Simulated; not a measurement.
**Ta: Sb on a Ta site**

Theory: DFT PBE, scalar-relativistic, plane waves, PAW. (420 eV cutoff, 4×4×4 k-mesh, Gaussian smearing of 0.10 eV, no spin polarisation)

Host crystal, relaxed:

```yaml
crystal:
  lattice:
    - [-1.65953, 1.65953, 1.65953]
    - [1.65953, -1.65953, 1.65953]
    - [1.65953, 1.65953, -1.65953]
  atoms:
    - { symbol: Ta, position: [0.00000, 0.00000, 0.00000] }
```

Supercell of 32 atoms, rows in host cell vectors: 0 2 -2; -2 2 0; 2 4 2. Atoms relax at the host's cell, keeping the symmetry that the supercell leaves at the site. The cell is small, so energies carry finite-size errors of tenths of an eV. The host is a metal. Atoms are taken from and returned to the elements' standard states.

Spin-orbit coupling is left out, which matters for the bands and energies of heavy elements.

Defect: Sb on a Ta site at (0.000, 0.000, 0.000) of the host cell.

Problem. What is the formation energy of the neutral defect?

Solution. 0.00 eV.

Problem. Does the neutral defect carry a moment, and how do its surroundings relax?

Solution. The neutral run had no spin polarisation, so a moment wasn't tested. The nearest neighbours before are 8 Ta at 2.87 Å; after relaxation the atoms near the site are 8 Ta at 2.94 Å; the largest move is 0.06 Å.

Cost: 4 of the runs behind this took 5.4 s to 1.9 min of wall time each, on 1 to 4 threads of AMD EPYC 7B13 (Zen 3), where recorded. For example: PBE single point, 23 s on 4 threads; PBE relaxation, 1.9 min on 4 threads. Each time covers all that its run computed. Some machines were shared, so the times are rough. The program was a development build.
